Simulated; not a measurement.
Crystal: Ga2AsP.

```
CELL_PARAMETERS angstrom
1.96511 1.13456 6.41726
-1.96511 1.13456 6.41726
0.00000 -2.26911 6.41726
ATOMIC_POSITIONS crystal
As 0.87507 0.87507 0.87507
Ga 0.49751 0.49751 0.49751
Ga 0.00244 0.00244 0.00244
P 0.37498 0.37498 0.37498
```

The cell comes from a database or a generator and needn't be the stable form of this composition.

| Item | Value |
| --- | --- |
| Program | unnamed code |
| Task | relaxation of cell and atoms |
| Functional | PBEsol |
| Dispersion | D3(BJ)-ATM |
| Potentials or basis | built-in PAW |
| Cutoff | 420 eV (not typed: the program's choice for these potentials) |
| k mesh | 8 × 8 × 8 |
| Occupations | fermi-dirac, width 0.05 eV |
| Spin | no spin polarisation |

At the start: volume 21.46 Å³/atom.

**Question.** How do energy, volume and symmetry change on relaxing?

**Answer.** It ends after 4 steps and the volume is 20.82 Å³/atom (-3.0 %); space group R3m (No. 160, to 0.05 Å).

The path:
| step | energy change (eV) | largest force (eV/Å) | volume (Å³) |
| --- | --- | --- | --- |
| 1 | 0.0000 | 0.0241 | 85.84 |
| 2 | -0.0185 | 0.0339 | 83.82 |
| 3 | -0.0195 | 0.0060 | 83.26 |
| 4 | -0.0190 | 0.0061 | 83.26 |

Final structure:
```
As Ga P
1.0
     1.94486    1.12287    6.35455
    -1.94486    1.12287    6.35455
     0.00000   -2.24574    6.35455
As Ga P
1 2 1
Direct
  0.87526 0.87526 0.87526
  0.49737 0.49737 0.49737
  0.00256 0.00256 0.00256
  0.37481 0.37481 0.37481
```

Caveat: the plane-wave basis is chosen anew once the cell has moved, so the energies of steps on either side of that aren't comparable; the PAW data sets come from PBE, with cores solved anew for the run's functional, which leaves a small shift of forces and pressure.

The run behind this (4 atoms in its input) took 39 s (wall time) on 2 threads of Arm Neoverse V1, with a peak memory of 0.44 GiB. Launch command: `dft run input.yaml --threads 2 --pin off --max-ram 5632MiB --backend cpu --events-out ev --progress --plain --runs-dir out`. The host was shared, so the time is rough. The program was a development build.
